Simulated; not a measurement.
# InTe (Fm-3m): response to moved atoms and strain

How does InTe (Fm-3m) push back when it is distorted? Each run changes the relaxed cell in one way.

Program: an electronic-structure code. Level of theory: DFT PBEsol, scalar-relativistic, plane waves, PAW. These are calculated values, not measurements.

### 1 The starting structure

The structure is cubic, space group Fm-3m (No. 225). Conventional cell: a = 6.159 Å, b = 6.159 Å, c = 6.159 Å, α = 90.00°, β = 90.00°, γ = 90.00°. In (site symmetry m-3m) has 6 Te at 3.08 Å as nearest neighbours. Te (site symmetry m-3m) is surrounded by 6 In at 3.08 Å.

As a file:

```cif
data_structure
_symmetry_space_group_name_H-M 'Fm-3m'
_symmetry_Int_Tables_number 225
_cell_length_a 6.1589
_cell_length_b 6.1589
_cell_length_c 6.1589
_cell_angle_alpha 90.000
_cell_angle_beta 90.000
_cell_angle_gamma 90.000
_cell_volume 233.62
loop_
_atom_site_label
_atom_site_type_symbol
_atom_site_symmetry_multiplicity
_atom_site_Wyckoff_symbol
_atom_site_fract_x
_atom_site_fract_y
_atom_site_fract_z
_atom_site_occupancy
In1 In 4 a 0.00000 0.00000 0.00000 1
Te1 Te 4 b 0.50000 0.00000 0.00000 1
```

This cell comes from an earlier session at PBEsol: 29.202 Å³/atom at -0.06 GPa, on a 10×10×10 mesh.

The changes: atom 1 (In) moved 0.02 Å along y; strain e3 = +0.01, atoms carried along.

### 2 Atom 1 (In) moved 0.02 Å along y

Input file input.yaml:

```yaml
crystal:
  lattice:
    - [0.0, 3.0794393742, 3.0794393742]
    - [3.0794393742, 0.0, 3.0794393742]
    - [3.0794393742, 3.0794393742, 0.0]
  atoms:
    - { symbol: In, position: [0.0032473443, -0.0032473443, 0.0032473443] }
    - { symbol: Te, position: [0.5, 0.5, 0.5] }
basis:
  ecutwfc: 420
  ecutrho_ratio: 4
kpoints:
  mp_grid: { grid: [10, 10, 10] }
hamiltonian:
  xc: pbesol
scf:
  occupations: { method: gaussian, width: 0.05 }
output:
  forces: true
  stress: true
  eigenvalues: true
```

Standard output (excerpt; [...] marks lines left out):

```text
Warning: RAYON_NUM_THREADS=4 ignored (pool sized by the plan → 4); use --threads N
[...]
Pseudopotentials: kind: paw
Pseudopotential: In, paw, valence charge 13, recommended cutoff 420 eV (normal), In.paw
Pseudopotential: Te, paw, valence charge 16, recommended cutoff 420 eV (normal), Te.paw
Functional definition: PBEsol
[...]
Crystal: 2 atoms, lattice volume = 58.404 Å³
Basis set: ecut = 420 eV, 1139 PW (Γ), exchange–correlation on 60×60×60 points (8 copies of the dense FFT grid, shifted against one another)
Bands: 19, of which v1, the nominal top of the filled ones, is band 15 counted from 1 (14 counted from 0)
Symmetry: 8 space group operations
Space group: I4mm (ITA 107), of the structure as read, at distance tolerance 3.9e-5 Å
k-points: 102 of 1000 (time reversal used)
[...]
SCF iter   1: F=—  HF=-12427.511397 eV  |F-HF|=—  |Δ(HF+E_count)|=         —  Δρ=2.88e-3  dr2=6.26e-3  ethr=1.77e-3  ⟨swp⟩=6.3  Hψ=10200  notcnv=0
[...]
SCF iter   6: F=-12427.507146 eV  HF=-12427.507146 eV  |F-HF|=6.31e-9  |Δ(HF+E_count)|=   1.24e-8  Δρ=5.70e-6  dr2=1.20e-8  ethr=3.45e-10  ⟨swp⟩=7.3  Hψ=9281  notcnv=0
[...]
SCF converged after 6 iterations
Free energy (F): -12427.507146 eV
[...]
E sigma→0 (E₀):  -12427.506792 eV
Entropy (-TS):   -0.000708 eV (-0.354 meV/atom)
Fermi energy:    9.728087 eV
[...]
--- Forces (eV/Å), atoms counted from 1 ---
  atom   1  In     0.00000000    -0.03539321     0.00000000
  atom   2  Te     0.00000000     0.03539087     0.00000000
[...]
--- Stress (GPa, compression-positive) ---
       -0.065041      -0.000000       0.000000
       -0.000000      -0.039467       0.000000
        0.000000       0.000000      -0.065041
  P = ⅓ Tr σ = -0.0565 GPa (-0.565 kbar)
--- Band table (eV; the first three rows and the last of 102) ---
  k-point 0: bands = ["-27.2276", "-27.2276", "-27.2239", "-27.2239", "-27.2238", "-4.8777", "-4.8776", "-4.8537", "-4.8537", "-4.8536", "-2.8974", "7.4877", "8.1304", "8.1310", "8.1310", "15.0329", "15.0329", "15.0471", "15.2943"]
[...]
```

It took 4.3 s on 4 threads of an Arm CPU, shared host; peak memory 0.45 GiB.

In short: volume 29.202 Å³/atom, pressure -0.06 GPa, metallic.

Forces on the atoms, as numbers:

| atom | x (eV/Å) | y (eV/Å) | z (eV/Å) |
| --- | --- | --- | --- |
| In1 | 0.000 | -0.035 | 0.000 |
| Te2 | 0.000 | 0.035 | 0.000 |

### 3 Strain e3 = +0.01, atoms carried along

Input file input.yaml:

```yaml
crystal:
  lattice:
    - [0.0, 3.0794393742, 3.1102337679]
    - [3.0794393742, 0.0, 3.1102337679]
    - [3.0794393742, 3.0794393742, 0.0]
  atoms:
    - { symbol: In, position: [0.0, 0.0, 0.0] }
    - { symbol: Te, position: [0.5, 0.5, 0.5] }
basis:
  ecutwfc: 420
  ecutrho_ratio: 4
kpoints:
  mp_grid: { grid: [10, 10, 10] }
hamiltonian:
  xc: pbesol
scf:
  occupations: { method: gaussian, width: 0.05 }
output:
  forces: true
  stress: true
  eigenvalues: true
```

Standard output (excerpt; [...] marks lines left out):

```text
Warning: RAYON_NUM_THREADS=4 ignored (pool sized by the plan → 4); use --threads N
[...]
Pseudopotentials: kind: paw
Pseudopotential: In, paw, valence charge 13, recommended cutoff 420 eV (normal), In.paw
Pseudopotential: Te, paw, valence charge 16, recommended cutoff 420 eV (normal), Te.paw
Functional definition: PBEsol
[...]
Crystal: 2 atoms, lattice volume = 58.988 Å³
Basis set: ecut = 420 eV, 1155 PW (Γ), exchange–correlation on 60×60×60 points (8 copies of the dense FFT grid, shifted against one another)
Bands: 19, of which v1, the nominal top of the filled ones, is band 15 counted from 1 (14 counted from 0)
Symmetry: 16 space group operations
Space group: I4/mmm (ITA 139), of the structure as read, at distance tolerance 3.9e-5 Å
k-points: 102 of 1000
[...]
SCF iter   1: F=—  HF=-12427.509909 eV  |F-HF|=—  |Δ(HF+E_count)|=         —  Δρ=2.87e-3  dr2=6.38e-3  ethr=1.77e-3  ⟨swp⟩=6.2  Hψ=10186  notcnv=0
[...]
SCF iter   6: F=-12427.505623 eV  HF=-12427.505623 eV  |F-HF|=2.54e-9  |Δ(HF+E_count)|=   1.45e-7  Δρ=3.21e-6  dr2=2.68e-9  ethr=3.45e-10  ⟨swp⟩=7.2  Hψ=9243  notcnv=0
[...]
SCF converged after 6 iterations
Free energy (F): -12427.505623 eV
[...]
E sigma→0 (E₀):  -12427.505370 eV
Entropy (-TS):   -0.000506 eV (-0.253 meV/atom)
Fermi energy:    9.582284 eV
[...]
--- Forces (eV/Å), atoms counted from 1 ---
  atom   1  In     0.00000000     0.00000000     0.00000000
  atom   2  Te     0.00000000     0.00000000    -0.00000000
[...]
--- Stress (GPa, compression-positive) ---
       -0.289642       0.000000      -0.000000
        0.000000      -0.289642      -0.000000
       -0.000000      -0.000000      -0.990667
  P = ⅓ Tr σ = -0.5233 GPa (-5.233 kbar)
--- Band table (eV; the first three rows and the last of 102) ---
  k-point 0: bands = ["-27.3620", "-27.3584", "-27.3543", "-27.3528", "-27.3528", "-5.0168", "-5.0157", "-4.9941", "-4.9922", "-4.9922", "-2.9811", "7.2932", "7.9668", "7.9668", "8.0562", "14.7107", "14.9502", "14.9502", "15.1051"]
[...]
```

Run time: 2.7 s. Hardware: 4 threads of an Arm CPU, shared host; peak memory 0.42 GiB.

In short: volume 29.494 Å³/atom, pressure -0.52 GPa, a metal on this mesh.

### 4 Results

| change | change of free energy (meV/atom) | largest force (eV/Å) | largest change of stress (GPa) |
| --- | --- | --- | --- |
| atom 1 (In) moved 0.02 Å along y | 0.18 | 0.035 | 0.02 |
| strain e3 = +0.01, atoms carried along | 0.94 | 0.000 | 0.93 |

Moving atom 1 by 0.02 Å meets a restoring force of 0.035 eV/Å along the move, a force constant of about 1.8 eV/Å². The strain e3 = +0.01 changes that stress component by -0.93 GPa (compression positive), a ratio of 93 GPa; that is a secant over a finite strain with the atoms carried along, not the elastic constant. No change lowers the energy by more than 0.5 meV/atom; other distortions weren't tried. Spin polarisation wasn't allowed in this run. Spin–orbit coupling is left out, though the cell holds Te; it can open a gap where p bands cross.
